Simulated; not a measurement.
**From the elastic tensor of TiRu to moduli and sound speeds**

These are results of DFT LDA, scalar-relativistic, plane waves, PAW, not measurements. Cutoff 420 eV, 14×14×14 k-points (Γ-centred), Fermi-Dirac smearing of 0.15 eV. No spin polarisation.

Symmetry: Pm-3m, No. 221, cubic system. The conventional cell has a = 3.021 Å, b = 3.021 Å, c = 3.021 Å, α = 90.00°, β = 90.00°, γ = 90.00°. Ti (site symmetry m-3m) has 8 Ru at 2.62 Å as nearest neighbours. Ru (site symmetry m-3m) has 8 Ti at 2.62 Å as nearest neighbours.

In a metal, frequencies and elastic constants depend on the k mesh and the smearing, soft modes and shear constants most.

Relaxed-ion constants (GPa, on the Cartesian axes of the calculation):
C11 = 462.7, C12 = 140.2, C13 = 140.2, C22 = 462.7, C23 = 140.2, C33 = 462.7, C44 = 92.2, C55 = 92.2, C66 = 92.2 GPa; the others vanish.

Density 8.967 g/cm³; 2 atoms in 27.58 Å³.

The values that follow are for a polycrystal of randomly turned grains, by Hill's mean where one number stands.

With S = C⁻¹: B_V = (C11+C22+C33+2(C12+C13+C23))/9, G_V = (C11+C22+C33−C12−C13−C23+3(C44+C55+C66))/15, 1/B_R = S11+S22+S33+2(S12+S13+S23), 15/G_R = 4(S11+S22+S33−S12−S13−S23)+3(S44+S55+S66); Hill is their mean. Then v_l = √((B+4G/3)/ρ), v_t = √(G/ρ), v_m = [(2/v_t³+1/v_l³)/3]^(−1/3) and Θ = (ħ/k_B)·v_m·(6π²n/V)^(1/3) for n atoms in the volume V; E = 9BG/(3B+G), ν = (3B−2G)/(2(3B+G)) and A^U = 5G_V/G_R + B_V/B_R − 6.

```
Bulk modulus, Voigt / Reuss / Hill          : 247.7 / 247.7 / 247.7 GPa
Shear modulus, Voigt / Reuss / Hill         : 119.8 / 111.3 / 115.6 GPa
Young's modulus                             : 300 GPa
Poisson ratio                               : 0.298
Pugh ratio B/G                              : 2.14 (over 1.75, the rule of thumb for ductile)
Universal anisotropy index                  : 0.38
Longitudinal and transverse sound speeds    : 6694 and 3590 m/s
Debye temperature from the mean sound speed : 498 K
```

The LDA elastic-constant run behind this (2 atoms in its input) took 1.9 min (wall time) on one thread (processor not recorded). The program was a development build.
